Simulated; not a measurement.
# YSn3: a short molecular-dynamics run

A trajectory of YSn3, a database structure with 4 atoms that was not relaxed first: 60 steps of 3 fs under a Langevin thermostat at 100 K.

All numbers below are computed with an electronic-structure code (DFT PBE, plane waves, PAW, scalar-relativistic, no spin polarisation).

## (1) The system as given

The cell holds 4 atoms (Sn3Y): a = 4.665 Å, b = 4.665 Å, c = 4.665 Å, α = 90.00°, β = 90.00°, γ = 90.00°.

As a file:

```xyz
4
Lattice="4.6653 0.0000 0.0000 0.0000 4.6653 0.0000 0.0000 0.0000 4.6653" Properties=species:S:1:pos:R:3 pbc="T T T"
Sn    0.0000    2.3326    2.3326
Sn    2.3326    0.0000    2.3326
Sn    2.3326    2.3326    0.0000
Y     0.0000    0.0000    0.0000
```

## (2) Dynamics

File input.yaml:

```yaml
crystal:
  lattice:
    - [4.665295, 0.0, 0.0]
    - [0.0, 4.665295, 0.0]
    - [0.0, 0.0, 4.665295]
  atoms:
    - { symbol: Sn, position: [0.0, 0.5, 0.5] }
    - { symbol: Sn, position: [0.5, 0.0, 0.5] }
    - { symbol: Sn, position: [0.5, 0.5, 0.0] }
    - { symbol: "Y", position: [0.0, 0.0, 0.0] }
kpoints:
  mp_grid: { grid: [3, 3, 3] }
magnetization:
  spin_polarized: false
scf:
  occupations: { method: fermi_dirac, width: 0.05 }
hamiltonian:
  pseudopotentials: { kind: paw }
  xc: pbe
basis:
  ecutwfc: 420
md:
  timestep: 3.0
  n_steps: 60
  ensemble: nvt_langevin
  temperature: 100.0
  initial_velocities: maxwell_boltzmann
  seed: 989216
```

Run with:

```console
> dft run input.yaml --threads 2 --pin off --max-ram 2560MiB --backend cpu --events-out ev --progress --plain --runs-dir out
```

What it wrote, cut to the lines that bear on the results:

```text
Warning: md: disabling space-group detection — thermal motion breaks the input geometry's symmetry, so no spatial operation reduces the k-mesh or symmetrises the density; time reversal is kept, so that k and −k are solved as one point where they differ and the mesh holds both, and exact [...]
Warning: RAYON_NUM_THREADS=2 ignored (pool sized by the plan → 2); use --threads N
[...]
Pseudopotentials: kind: paw
Pseudopotential: Sn, paw, valence charge 14, recommended cutoff 420 eV (normal), Sn.paw
Pseudopotential: Y, paw, valence charge 11, recommended cutoff 420 eV (normal), Y.paw
Functional definition: PBE
[...]
Crystal: 4 atoms, lattice volume = 101.540 Å³
Basis set: ecut = 420 eV, 1935 PW (Γ), exchange–correlation on 64×64×64 points (8 copies of the dense FFT grid, shifted against one another)
Bands: 32, of which v1, the nominal top of the filled ones, is band 27 counted from 1 (26 counted from 0)
Symmetry: 1 space group operations
k-points: 14 of 27 (time reversal used)
[...]
SCF iter   1: F=—  HF=-21923.150018 eV  |F-HF|=—  |Δ(HF+E_count)|=         —  Δρ=2.32e-3  dr2=1.13e-2  ethr=1.77e-3  ⟨swp⟩=6.0  Hψ=1868  notcnv=0
[...]
md step     0: t =     0.00 fs  T =    75.0 K  F+E_penalty+E_count = -21923.14747592 eV  E_kin = 0.038778 eV  (7 SCF iters)
[...]
md step    15: t =    45.00 fs  T =    82.4 K  F+E_penalty+E_count = -21923.13892193 eV  E_kin = 0.042612 eV  (4 SCF iters)
[...]
md step    30: t =    90.00 fs  T =    46.1 K  F+E_penalty+E_count = -21923.10997119 eV  E_kin = 0.023857 eV  (5 SCF iters)
[...]
md step    45: t =   135.00 fs  T =    88.0 K  F+E_penalty+E_count = -21923.10670995 eV  E_kin = 0.045489 eV  (3 SCF iters)
[...]
md step    59: t =   177.00 fs  T =   103.2 K  F+E_penalty+E_count = -21923.10775447 eV  E_kin = 0.053339 eV  (4 SCF iters)
[...]
md step    60: t =   180.00 fs  T =    82.2 K  F+E_penalty+E_count = -21923.10704840 eV  E_kin = 0.042491 eV  (5 SCF iters)
SCF converged after 5 iterations
Free energy (F): -21923.107048 eV
[...]
E sigma→0 (E₀):  -21923.093423 eV
Entropy (-TS):   -0.027251 eV (-6.813 meV/atom)
Fermi energy:    12.779137 eV
[...]
--- Forces (eV/Å), atoms counted from 1 ---
  atom   1  Sn     0.02355879     0.04582325     0.03441099
  atom   2  Sn     0.11568287     0.07240272     0.24672185
  atom   3  Sn    -0.09942621    -0.18970477     0.13377704
  atom   4  Y     -0.03981985     0.07147330    -0.41490409
[...]
--- MD trajectory: 60 steps, t = 0.0 → 180.0 fs ---
  final state: T = 82.2 K   F+E_penalty+E_count = -21923.10704840 eV   E_kin = 0.042491 eV
```

It took 2.7 min on 2 threads of an Arm CPU, shared host; peak memory 0.38 GiB.

## (3) Frames and traces

One step in 5; energies are changes from step 0; msd is the mean square displacement from the start, the centre of mass held:

```csv
time (fs),T (K),potential energy change (meV/atom),msd Y (Å²),msd Sn (Å²)
0.0,75,0.0,0.000,0.000
15.0,71,0.5,0.000,0.000
30.0,55,1.0,0.001,0.001
45.0,82,2.1,0.002,0.001
60.0,73,3.8,0.003,0.003
75.0,78,6.2,0.004,0.005
90.0,46,9.4,0.006,0.007
105.0,55,11.5,0.007,0.007
120.0,56,11.9,0.008,0.008
135.0,88,10.2,0.010,0.007
150.0,119,8.7,0.012,0.006
165.0,93,9.0,0.014,0.005
180.0,82,10.1,0.014,0.004
```

time (fs), T (K) and a bar:
```
      0.0         75 ################
      9.0         69 ##############
     15.0         71 ###############
     24.0         23 
     30.0         55 ##########
     39.0         65 #############
     48.0         59 ###########
     54.0         65 #############
     63.0         93 ######################
     69.0         83 ###################
     78.0         82 ##################
     87.0         55 ##########
     93.0         37 ####
    102.0         51 #########
    111.0         28 ##
    117.0         47 ########
    126.0         54 ##########
    132.0         64 #############
    141.0         90 #####################
    150.0        119 ##############################
    156.0        117 #############################
    165.0         93 ######################
    171.0        117 #############################
    180.0         82 ###################
```

## (4) Frames from the trajectory

Extended XYZ, with forces in eV/Å:

```xyz
4
Lattice="4.665 0.000 0.000 0.000 4.665 0.000 0.000 0.000 4.665" Properties=species:S:1:pos:R:3:forces:R:3 pbc="T T T" time_fs=24.0 T=23 dE=0.0034
Sn   -0.032    2.325    2.320    0.071   -0.002    0.083
Sn    2.331    0.009    2.343   -0.036   -0.038   -0.015
Sn    2.333    2.321   -0.016   -0.045    0.015    0.019
Y     0.002   -0.019    0.023    0.011    0.026   -0.087
4
Lattice="4.665 0.000 0.000 0.000 4.665 0.000 0.000 0.000 4.665" Properties=species:S:1:pos:R:3:forces:R:3 pbc="T T T" time_fs=45.0 T=82 dE=0.0086
Sn   -0.044    2.313    2.320    0.067    0.053    0.078
Sn    2.321    0.012    2.361    0.013   -0.069   -0.093
Sn    2.328    2.317   -0.044   -0.015    0.040    0.099
Y     0.014   -0.016    0.037   -0.065   -0.023   -0.084
4
Lattice="4.665 0.000 0.000 0.000 4.665 0.000 0.000 0.000 4.665" Properties=species:S:1:pos:R:3:forces:R:3 pbc="T T T" time_fs=66.0 T=99 dE=0.0191
Sn   -0.056    2.306    2.335    0.056    0.105    0.013
Sn    2.314    0.018    2.384    0.045   -0.077   -0.194
Sn    2.313    2.331   -0.071    0.048    0.002    0.204
Y     0.024   -0.012    0.049   -0.149   -0.031   -0.023
4
Lattice="4.665 0.000 0.000 0.000 4.665 0.000 0.000 0.000 4.665" Properties=species:S:1:pos:R:3:forces:R:3 pbc="T T T" time_fs=90.0 T=46 dE=0.0375
Sn   -0.064    2.297    2.351    0.033    0.162   -0.071
Sn    2.318    0.018    2.399    0.021   -0.061   -0.282
Sn    2.284    2.351   -0.104    0.163   -0.068    0.313
Y     0.027   -0.005    0.057   -0.217   -0.032    0.041
4
Lattice="4.665 0.000 0.000 0.000 4.665 0.000 0.000 0.000 4.665" Properties=species:S:1:pos:R:3:forces:R:3 pbc="T T T" time_fs=114.0 T=38 dE=0.0483
Sn   -0.075    2.301    2.363   -0.009    0.165   -0.138
Sn    2.300    0.021    2.396    0.074   -0.059   -0.289
Sn    2.258    2.356   -0.116    0.250   -0.067    0.353
Y     0.027    0.002    0.056   -0.315   -0.039    0.075
4
Lattice="4.665 0.000 0.000 0.000 4.665 0.000 0.000 0.000 4.665" Properties=species:S:1:pos:R:3:forces:R:3 pbc="T T T" time_fs=135.0 T=88 dE=0.0408
Sn   -0.081    2.321    2.366   -0.004    0.117   -0.086
Sn    2.289    0.026    2.379    0.068   -0.038   -0.142
Sn    2.253    2.362   -0.117    0.218   -0.053    0.315
Y     0.011    0.013    0.087   -0.282   -0.026   -0.086
4
Lattice="4.665 0.000 0.000 0.000 4.665 0.000 0.000 0.000 4.665" Properties=species:S:1:pos:R:3:forces:R:3 pbc="T T T" time_fs=156.0 T=117 dE=0.0344
Sn   -0.077    2.341    2.368    0.005    0.078   -0.031
Sn    2.271    0.026    2.349    0.095    0.015    0.056
Sn    2.270    2.386   -0.107    0.090   -0.113    0.239
Y    -0.013    0.026    0.112   -0.189    0.019   -0.264
4
Lattice="4.665 0.000 0.000 0.000 4.665 0.000 0.000 0.000 4.665" Properties=species:S:1:pos:R:3:forces:R:3 pbc="T T T" time_fs=180.0 T=82 dE=0.0404
Sn   -0.069    2.352    2.368    0.024    0.046    0.034
Sn    2.251    0.019    2.318    0.116    0.072    0.247
Sn    2.299    2.408   -0.082   -0.099   -0.190    0.134
Y    -0.048    0.033    0.127   -0.040    0.071   -0.415
```

## (5) What came out

| quantity | value |
| --- | --- |
| length | 60 steps of 3 fs |
| temperature, first and last step | 75 and 82 K |
| temperature, second half | mean 77 K, from 28 to 141 K |
| potential energy, second half | +10 meV/atom from the start |
| mean square displacement, second half | Y 0.010, Sn 0.006 Å² |

Against a set 100 K the second half averages 77 K, going from 46 to 82 K over that half. No atom gets farther than 0.13 Å from its start, with the drift of the whole removed, against a typical distance of 3.3 Å between sites at the start. 180 fs on 4 atoms is far too short and small for converged averages. The k-mesh is coarse.
